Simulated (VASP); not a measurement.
Write the native input for VASP 6.6.1 that does the following.

| Item | Value |
| --- | --- |
| Task | single point |
| Functional | PBE |
| Potentials or basis | VASP PAW PBE potentials, release 64 (Be, H) |
| Cutoff | 520 eV |
| k mesh | 2 × 2 × 2 |
| Occupations | fermi-dirac, width 0.05 eV |
| Spin | no spin polarisation |
| Dipole correction | no |
| Further INCAR settings | LREAL = Auto; ALGO = Normal; EDIFF = 1e-06; NBANDS = 26 |

The structure of Be6H11 (a cell with a defect) lies in POSCAR:

```
Be6H11
1.0
   -2.1008000000      4.5864100000      3.8920350000
    2.1008000000     -4.5864100000      3.8920350000
    2.1008000000      4.5864100000     -3.8920350000
Be H
6 11
Direct
    0.1604116194      0.1153910974      0.3127756629
    0.8350098858      0.9138222295      0.6891808018
    0.6497982128      0.3807237582      0.0459213700
    0.2958903892      0.5847696123      0.9474117137
    0.7110283545      0.8126718932      0.1422635443
    0.2210983628      0.1938815890     -0.0334743914
    0.3184660059      0.2776600097      0.6231555773
    0.6479076881      0.6252820387      0.4266146060
    0.7689019879      0.1801484381     -0.0191577221
    0.1686504217      0.7658989369      1.0023801977
    0.9084483779      0.0913137251      0.3342233810
    0.6795615422      0.4104644350      0.8512562847
    0.5241843111      0.9119839306      0.1831733432
    0.0267096801      0.8845018082      0.6784797683
    0.2078175012      0.3386773404      0.2936451113
    0.1610503654      0.4719034849      0.0563403306
    0.4184121650      0.1734608494      0.9112689089
```

One way to write it, as run:

INCAR

```
ALGO = Normal
EDIFF = 1E-6
ENCUT = 520
GGA = PE
ISIF = 2
ISMEAR = -1
LASPH = True
LCHARG = True
LELF = True
LREAL = Auto
LVHAR = True
LWAVE = False
NBANDS = 26
NELM = 80
PREC = Accurate
SIGMA = 0.05
```

KPOINTS

```
k-points
0
Gamma
  2 2 2
```

Potentials or basis: VASP PAW PBE potentials, release 64 (Be, H).

The run is started by

```console
$ cat potpaw_PBE.64/Be/POTCAR potpaw_PBE.64/H/POTCAR > POTCAR
$ mpirun -np 1 vasp_std > vasp.out
```

It gave:

```json
{
 "Pressure": "0.0 GPa",
 "Largest force": "2.014 eV/Å",
 "Band gap on the k mesh": "none (metal or under the smearing width)"
}
```

Caveat: the k mesh is coarse (spacing up to 0.85 Å⁻¹), so the values aren't converged.

Wall time 2.1 min on 1 thread of AMD EPYC 7R43 64-Core Processor (Zen 3) (shared host), peak memory 0.27 GiB.
